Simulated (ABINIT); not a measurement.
# MnGe (P2_13) in ABINIT: single point with PBE

Aim: the single point of MnGe with PBE.

All numbers are computed with ABINIT 10.8.3 (patched build); they aren't measurements. Logs are shortened: lines on timing, memory, paths and dates and some standing lists are left out, and cuts for length are marked. The log counts tension as positive stress, the text compression.

## Step 1: The crystal as given

Symmetry: P2_13, No. 198, cubic system. Conventional cell: a = 4.725 Å, b = 4.725 Å, c = 4.725 Å, α = 90.00°, β = 90.00°, γ = 90.00°. Ge (site symmetry 3) is surrounded by 7 Mn at 2.41 to 2.65 Å. Around Mn (site symmetry 3) lie 7 Ge at 2.41 to 2.65 Å.

The cell is a database's computed one.

## Step 2: Single point, PBE, collinear spin, ferromagnetic start

run.abi

```
# Pseudopotentials
pp_dirpath "./"
pseudos "Ge.GGA_PBE-JTH.xml, Mn.GGA_PBE-JTH.xml"

# Structure
acell 3*1.0 Angstrom
rprim
     4.7250030600     0.0000000000     0.0000000000
     0.0000000000     4.7250030600     0.0000000000
     0.0000000000     0.0000000000     4.7250030600
ntypat 2
znucl 32 25
natom 8
typat 1 1 1 1 2 2 2 2
xcart
     0.7448335591     0.7448335591     0.7448335591
     3.1073350891     1.6176679709     3.9801695009
     3.9801695009     3.1073350891     1.6176679709
     1.6176679709     3.9801695009     3.1073350891
     4.0771492909     4.0771492909     4.0771492909
     1.7146477609     3.0103552991     0.6478537691
     0.6478537691     1.7146477609     3.0103552991
     3.0103552991     0.6478537691     1.7146477609 Angstrom

# Plane-wave basis
ecut 26.0
pawecutdg 48.0
pawxcdev 0

# k points
kptopt 1
ngkpt 6 6 6
nshiftk 1
shiftk 0.0 0.0 0.0

# Exchange and correlation
ixc 11

# Bands and occupations
nband 74
occopt 3
tsmear 0.05 eV

# Spin
nsppol 2
spinat
     0.0000000000     0.0000000000     0.0000000000
     0.0000000000     0.0000000000     0.0000000000
     0.0000000000     0.0000000000     0.0000000000
     0.0000000000     0.0000000000     0.0000000000
     0.0000000000     0.0000000000     5.0000000000
     0.0000000000     0.0000000000     5.0000000000
     0.0000000000     0.0000000000     5.0000000000
     0.0000000000     0.0000000000     5.0000000000

# SCF cycle
nstep 100
tolvrs 1.0e-9

# Output
iomode 3
prtwf 0
prteig 0
prtebands 0
prtvol 2
prtden 1
prtvha 1
prtvclmb 1
prtpot 1
```

Potentials or basis: JTH PAW PBE v2.0.

The run is started by

```sh
$ mpirun --bind-to none -np 4 abinit run.abi > log 2>&1
```

run.abo:

```text
.Version 10.8.3 of ABINIT
 Symmetries : space group P2_1 3 (#198); Bravais cP (primitive cubic)
================================================================================
 Values of the parameters that define the memory need of the present run
     intxc =       0    ionmov =       0      iscf =      17    lmnmax =      18
     lnmax =       6     mgfft =      45  mpssoang =       3    mqgrid =    3001
     natom =       8  nloc_mem =       2    nspden =       2   nspinor =       1
    nsppol =       2      nsym =      12    n1xccc =       1    ntypat =       2
    occopt =       3   xclevel =       2
       mpw =        4532          nfft =       91125          nkpt =          24
Pmy_natom=         2
 PAW method is used; the additional fine FFT grid is defined by:
   mgfftf=        60    nfftf =    216000
================================================================================
================================================================================

--------------------------------------------------------------------------------
------------- Echo of variables that govern the present computation ------------
--------------------------------------------------------------------------------
 -outvars: echo values of preprocessed input variables --------
            acell      1.8897261259E+00  1.8897261259E+00  1.8897261259E+00 Bohr
              amu      7.26100000E+01  5.49380500E+01
             ecut      2.60000000E+01 Hartree
              ixc          11
         kptrlatt        6    0    0      0    6    0      0    0    6
          kptrlen      5.35737704E+01
            natom           8
            nband          74
            ngfft          45      45      45
          ngfftdg          60      60      60
             nkpt          24
           nspden           2
           nsppol           2
            nstep         100
             nsym          12
           ntypat           2
           occopt           3
        pawecutdg      4.80000000E+01 Hartree
         pawxcdev           0
        prtebands           0
           prteig           0
           prtpot           1
         prtvclmb           1
           prtvha           1
           prtvol           2
            prtwf           0
            rprim      4.7250030600E+00  0.0000000000E+00  0.0000000000E+00
                       0.0000000000E+00  4.7250030600E+00  0.0000000000E+00
                       0.0000000000E+00  0.0000000000E+00  4.7250030600E+00
          spgroup         198
           spinat      0.0000000000E+00  0.0000000000E+00  0.0000000000E+00
                       0.0000000000E+00  0.0000000000E+00  0.0000000000E+00
                       0.0000000000E+00  0.0000000000E+00  0.0000000000E+00
                       0.0000000000E+00  0.0000000000E+00  0.0000000000E+00
                       0.0000000000E+00  0.0000000000E+00  5.0000000000E+00
                       0.0000000000E+00  0.0000000000E+00  5.0000000000E+00
                       0.0000000000E+00  0.0000000000E+00  5.0000000000E+00
                       0.0000000000E+00  0.0000000000E+00  5.0000000000E+00
           tolvrs      1.00000000E-09
           tsmear      1.83746611E-03 Hartree
            typat      1  1  1  1  2  2  2  2
           useylm           1
           xangst      7.4483355910E-01  7.4483355910E-01  7.4483355910E-01
                       3.1073350891E+00  1.6176679709E+00  3.9801695009E+00
                       3.9801695009E+00  3.1073350891E+00  1.6176679709E+00
                       1.6176679709E+00  3.9801695009E+00  3.1073350891E+00
                       4.0771492909E+00  4.0771492909E+00  4.0771492909E+00
                       1.7146477609E+00  3.0103552991E+00  6.4785376910E-01
                       6.4785376910E-01  1.7146477609E+00  3.0103552991E+00
                       3.0103552991E+00  6.4785376910E-01  1.7146477609E+00
            xcart      1.4075314361E+00  1.4075314361E+00  1.4075314361E+00
                       5.8720122998E+00  3.0569494277E+00  7.5214302914E+00
                       7.5214302914E+00  5.8720122998E+00  3.0569494277E+00
                       3.0569494277E+00  7.5214302914E+00  5.8720122998E+00
                       7.7046955342E+00  7.7046955342E+00  7.7046955342E+00
                       3.2402146705E+00  5.6887470570E+00  1.2242661932E+00
                       1.2242661932E+00  3.2402146705E+00  5.6887470570E+00
                       5.6887470570E+00  1.2242661932E+00  3.2402146705E+00
             xred      1.5763663000E-01  1.5763663000E-01  1.5763663000E-01
                       6.5763663000E-01  3.4236337000E-01  8.4236337000E-01
                       8.4236337000E-01  6.5763663000E-01  3.4236337000E-01
                       3.4236337000E-01  8.4236337000E-01  6.5763663000E-01
                       8.6288817999E-01  8.6288817999E-01  8.6288817999E-01
                       3.6288817999E-01  6.3711182001E-01  1.3711182001E-01
                       1.3711182001E-01  3.6288817999E-01  6.3711182001E-01
                       6.3711182001E-01  1.3711182001E-01  3.6288817999E-01
            znucl       32.00000   25.00000

================================================================================

 chkinp: Checking input parameters for consistency.

================================================================================
== DATASET  1 ==================================================================
[... 1268 lines left out ...]
   0.34299    0.36506    0.36506    0.36506    0.37766    0.37766    0.37766    0.45117
   0.45117    0.45117    0.45986    0.45986    0.47973    0.47973    0.47973    0.51884
   0.51884    0.51884    0.55739    0.55739    0.57975    0.57975    0.57975    0.61663
   0.67529    0.67529
      occupation numbers for kpt#   1
   1.00000    1.00000    1.00000    1.00000    1.00000    1.00000    1.00000    1.00000
   1.00000    1.00000    1.00000    1.00000    1.00000    1.00000    1.00000    1.00000
   1.00000    1.00000    1.00000    1.00000    1.00000    1.00000    1.00000    1.00000
   1.00000    1.00000    1.00000    1.00000    1.00000    1.00000    1.00000    1.00000
   1.00000    1.00000    1.00000    1.00000    1.00000    1.00000    1.00000    1.00000
[... 496 lines left out ...]
   0.36308    0.36308    0.36308    0.36308    0.43138    0.43138    0.43138    0.43138
   0.44047    0.44047    0.44047    0.44047    0.46946    0.46946    0.46946    0.46946
   0.57222    0.57222    0.57222    0.57222    0.62415    0.62415    0.62415    0.62415
   0.72616    0.72616
      occupation numbers for kpt#  24
   1.00000    1.00000    1.00000    1.00000    1.00000    1.00000    1.00000    1.00000
   1.00000    1.00000    1.00000    1.00000    1.00000    1.00000    1.00000    1.00000
   1.00000    1.00000    1.00000    1.00000    1.00000    1.00000    1.00000    1.00000
   1.00000    1.00000    1.00000    1.00000    1.00000    1.00000    1.00000    1.00000
   1.00000    1.00000    1.00000    1.00000    1.00000    1.00000    1.00000    1.00000
   1.00000    1.00000    1.00000    1.00000    1.00000    1.00000    1.00000    1.00000
   1.00000    1.00000    1.00000    1.00000    0.00001    0.00001    0.00001    0.00001
   0.00000    0.00000    0.00000    0.00000    0.00000    0.00000    0.00000    0.00000
   0.00000    0.00000    0.00000    0.00000    0.00000    0.00000    0.00000    0.00000
   0.00000    0.00000
 Total charge density [el/Bohr^3]
)     Maximum=    2.2088E+00  at reduced coord.    0.8667    0.8667    0.8667
)Next maximum=    2.2088E+00  at reduced coord.    0.1333    0.3667    0.6333
)     Minimum=    1.9143E-02  at reduced coord.    0.9500    0.4500    0.0500
)Next minimum=    1.9143E-02  at reduced coord.    0.0500    0.9500    0.4500
   Integrated=    1.1600E+02
 Spin up density      [el/Bohr^3]
)     Maximum=    1.2789E+00  at reduced coord.    0.8667    0.8667    0.8667
)Next maximum=    1.2789E+00  at reduced coord.    0.1333    0.3667    0.6333
)     Minimum=    9.0028E-03  at reduced coord.    0.9667    0.4667    0.0333
)Next minimum=    9.0028E-03  at reduced coord.    0.0333    0.9667    0.4667
   Integrated=    6.1893E+01
 Spin down density    [el/Bohr^3]
)     Maximum=    9.2988E-01  at reduced coord.    0.8667    0.8667    0.8667
)Next maximum=    9.2988E-01  at reduced coord.    0.1333    0.3667    0.6333
)     Minimum=    1.0108E-02  at reduced coord.    0.9500    0.4500    0.0500
)Next minimum=    1.0108E-02  at reduced coord.    0.0500    0.9500    0.4500
   Integrated=    5.4108E+01
 Magnetization (spin up - spin down) [el/Bohr^3]
)     Maximum=    3.4899E-01  at reduced coord.    0.8667    0.8667    0.8667
)Next maximum=    3.4899E-01  at reduced coord.    0.1333    0.3667    0.6333
)     Minimum=   -4.1281E-03  at reduced coord.    0.7333    0.7667    0.2333
)Next minimum=   -4.1281E-03  at reduced coord.    0.2667    0.2667    0.2667
   Integrated=    7.7851E+00
 Relative magnetization (=zeta, between -1 and 1)
)     Maximum=    2.5534E-01  at reduced coord.    0.8500    0.6833    0.9167
)Next maximum=    2.5534E-01  at reduced coord.    0.6833    0.9167    0.8500
)     Minimum=   -7.7105E-02  at reduced coord.    0.5500    0.9500    0.0500
)Next minimum=   -7.7105E-02  at reduced coord.    0.4500    0.4500    0.4500

--- !EnergyTerms
iteration_state     : {dtset: 1, }
comment             : Components of total free energy in Hartree
kinetic             :  7.78689713668602E+01
hartree             :  1.40922454790506E+02
xc                  : -2.45641066391632E+01
Ewald energy        : -5.41294274900377E+02
psp_core            :  3.26580294122116E+01
local_psp           : -4.44295362475580E+02
PAW spherical_terms : -4.29242584013241E+01
internal            : -8.01628546846866E+02
'-kT*entropy'       : -1.13117148940231E-03
total_energy        : -8.01629678018356E+02
total_energy_eV     : -2.18134547947989E+04
...

--- !EnergyTermsDC
iteration_state     : {dtset: 1, }
comment             : '"Double-counting" decomposition of free energy'
band_energy         : -5.95276261243258E+01
Ewald energy        : -5.41294274900377E+02
psp_core            :  3.26580294122116E+01
xc_dc               : -1.33868887787392E+02
PAW spherical_terms : -9.95957848244682E+01
internal            : -8.01628544224351E+02
'-kT*entropy'       : -1.13117148940231E-03
total_energy_dc     : -8.01629675395840E+02
total_energy_dc_eV  : -2.18134547234366E+04
...

--- !EnergyTermsWithPAWCore
iteration_state     : {dtset: 1, }
comment             : 'Components of total free energy, including PAW core contributions'
Total energy        : -1.30305816115316E+04
Total energy DC     : -1.30305816089091E+04
Total energy (eV)   : -3.54580189241164E+05
Total energy DC (eV): -3.54580189169801E+05
...

 Cartesian components of stress tensor (hartree/bohr^3)
  sigma(1 1)= -1.25714603E-04  sigma(3 2)=  0.00000000E+00
  sigma(2 2)= -1.25714603E-04  sigma(3 1)=  0.00000000E+00
  sigma(3 3)= -1.25714603E-04  sigma(2 1)=  0.00000000E+00

-Cartesian components of stress tensor (GPa)         [Pressure=  3.6987E+00 GPa]
- sigma(1 1)= -3.69865133E+00  sigma(3 2)=  0.00000000E+00
- sigma(2 2)= -3.69865133E+00  sigma(3 1)=  0.00000000E+00
- sigma(3 3)= -3.69865133E+00  sigma(2 1)=  0.00000000E+00

== END DATASET(S) ==============================================================
================================================================================

 -outvars: echo values of variables after computation  --------
            acell      1.8897261259E+00  1.8897261259E+00  1.8897261259E+00 Bohr
           etotal     -8.0162967540E+02
            fcart     -1.1428510620E-03 -1.1428510620E-03 -1.1428510620E-03
                      -1.1428510620E-03  1.1428510620E-03  1.1428510620E-03
                       1.1428510620E-03 -1.1428510620E-03  1.1428510620E-03
                       1.1428510620E-03  1.1428510620E-03 -1.1428510620E-03
                      -1.7369130686E-04 -1.7369130686E-04 -1.7369130686E-04
                      -1.7369130686E-04  1.7369130686E-04  1.7369130686E-04
                       1.7369130686E-04 -1.7369130686E-04  1.7369130686E-04
                       1.7369130686E-04  1.7369130686E-04 -1.7369130686E-04
            rprim      4.7250030600E+00  0.0000000000E+00  0.0000000000E+00
                       0.0000000000E+00  4.7250030600E+00  0.0000000000E+00
                       0.0000000000E+00  0.0000000000E+00  4.7250030600E+00
           strten     -1.2571460338E-04 -1.2571460338E-04 -1.2571460338E-04
                       0.0000000000E+00  0.0000000000E+00  0.0000000000E+00
           xangst      7.4483355910E-01  7.4483355910E-01  7.4483355910E-01
                       3.1073350891E+00  1.6176679709E+00  3.9801695009E+00
                       3.9801695009E+00  3.1073350891E+00  1.6176679709E+00
                       1.6176679709E+00  3.9801695009E+00  3.1073350891E+00
                       4.0771492909E+00  4.0771492909E+00  4.0771492909E+00
                       1.7146477609E+00  3.0103552991E+00  6.4785376910E-01
                       6.4785376910E-01  1.7146477609E+00  3.0103552991E+00
                       3.0103552991E+00  6.4785376910E-01  1.7146477609E+00
             xred      1.5763663000E-01  1.5763663000E-01  1.5763663000E-01
                       6.5763663000E-01  3.4236337000E-01  8.4236337000E-01
                       8.4236337000E-01  6.5763663000E-01  3.4236337000E-01
                       3.4236337000E-01  8.4236337000E-01  6.5763663000E-01
                       8.6288817999E-01  8.6288817999E-01  8.6288817999E-01
                       3.6288817999E-01  6.3711182001E-01  1.3711182001E-01
                       1.3711182001E-01  3.6288817999E-01  6.3711182001E-01
                       6.3711182001E-01  1.3711182001E-01  3.6288817999E-01
 Calculation completed.
```

It took 6 min on 4 MPI ranks of Arm Neoverse V2, shared host; peak memory 1.2 GiB.

Results:

```
Free energy                                           : -21813.4547 eV
Pressure                                              : 3.7 GPa
Largest force                                         : 0.102 eV/Å
Band gap on the k mesh                                : none (metal or under the smearing width)
Net moment                                            : 7.79 μB per cell
Site moments                                          : Ge -0.12; Mn +2.06 μB
Valence electrons inside the program's atomic spheres : Ge 12.46; Mn 13.30
```

Forces on the atoms (eV/Å):
```
Ge  -0.059 -0.059 -0.059
Ge  -0.059  0.059  0.059
Ge   0.059 -0.059  0.059
Ge   0.059  0.059 -0.059
Mn  -0.009 -0.009 -0.009
Mn  -0.009  0.009  0.009
Mn   0.009 -0.009  0.009
Mn   0.009  0.009 -0.009
```

Levels at points of the mesh, in eV from the Fermi level:
Spin up:
```
           k point  band 59  band 60  band 61  band 62  band 63  band 64  band 65  band 66
(0.00, 0.00, 0.00)    -0.78    -0.78    -0.09    -0.09    -0.09     1.82     1.82     1.82
(0.50, 0.00, 0.00)    -0.58    -0.58    -0.42    -0.42     1.04     1.04     1.15     1.15
(0.50, 0.50, 0.00)    -0.98    -0.98     0.09     0.09     0.42     0.42     1.60     1.60
(0.50, 0.50, 0.50)    -1.08    -1.08    -0.15    -0.15    -0.15    -0.15     4.21     4.21
```
Spin down:
```tsv
k point	band 50	band 51	band 52	band 53	band 54	band 55	band 56	band 57	band 58	band 59
(0.00, 0.00, 0.00)	-1.23	-1.23	-1.23	-0.89	-0.89	-0.89	1.11	1.11	1.11	1.35
(0.50, 0.00, 0.00)	-1.28	-1.15	-1.15	-0.66	-0.66	0.22	0.22	1.04	1.04	1.30
(0.50, 0.50, 0.00)	-1.21	-0.37	-0.37	-0.10	-0.10	0.24	0.24	0.31	0.31	1.04
(0.50, 0.50, 0.50)	-1.29	-1.29	-1.29	0.57	0.57	0.57	0.57	0.82	0.82	0.82
```
